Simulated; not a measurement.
# MgRh: levels along high-symmetry lines

```yaml
crystal:
  lattice:
    - [3.08685, 0.00000, 0.00000]
    - [0.00000, 3.08685, 0.00000]
    - [0.00000, 0.00000, 3.08685]
  atoms:
    - { symbol: Mg, position: [0.00000, 0.00000, 0.00000] }
    - { symbol: Rh, position: [0.50000, 0.50000, 0.50000] }
```

Atoms are numbered in the order listed.

The conventional cell has a = 3.087 Å, b = 3.087 Å, c = 3.087 Å, α = 90.00°, β = 90.00°, γ = 90.00°. Mg (atom 1) is surrounded by 8 Rh at 2.67 Å. Around Rh (atom 2) lie 8 Mg at 2.67 Å.

Structure from Materials Project entry mp-1172 (possibly hypothetical), not relaxed further.

Spin polarisation is left out, and whether a magnetic state lies lower isn't shown here.

Level of theory: DFT, PBE, all-electron LAPW, scalar-relativistic.

Settings: a Γ-centred 12×12×12 k mesh, Fermi–Dirac smearing of 0.05 eV, basis error target 0.25 meV/atom, no spin polarisation.

Points in fractions of the reciprocal vectors of this cell: Γ (0, 0, 0), X (0, 0.5, 0), M (0.5, 0.5, 0), R (0.5, 0.5, 0.5). The path joins them by straight lines in the order Γ–X–M–Γ–R–X–R–M; legs that retrace an earlier one aren't tabulated. Energies are in eV from the Fermi level.

Problem. Is there a gap?

Solution. none: with an odd electron count and no spin polarisation the bands can't all be full, a metal in this set-up (spin order or a larger cell could open a gap).

Problem. List the levels between -8 and 6 eV at the symmetry points.

Solution. 
Γ: -7.04, -2.95 (×2), -0.21 (×3)
X: -4.16, -2.61, -2.44, -1.27 (×2), -0.07, 1.74
M: -3.91, -2.56, -1.11 (×2), 0.70, 0.71 (×2), 4.65
R: -3.16 (×3), 0.76 (×2), 4.63 (×3)

The run behind this (2 atoms in its input) needed 25 s of wall time on one thread of Arm Neoverse V1, with a peak memory of 0.43 GiB. The command was `dft run input.yaml --threads 1 --pin off --max-ram 2048MiB --backend cpu --events-out ev --progress --plain --runs-dir out`. The host was shared, and the program was a development build.
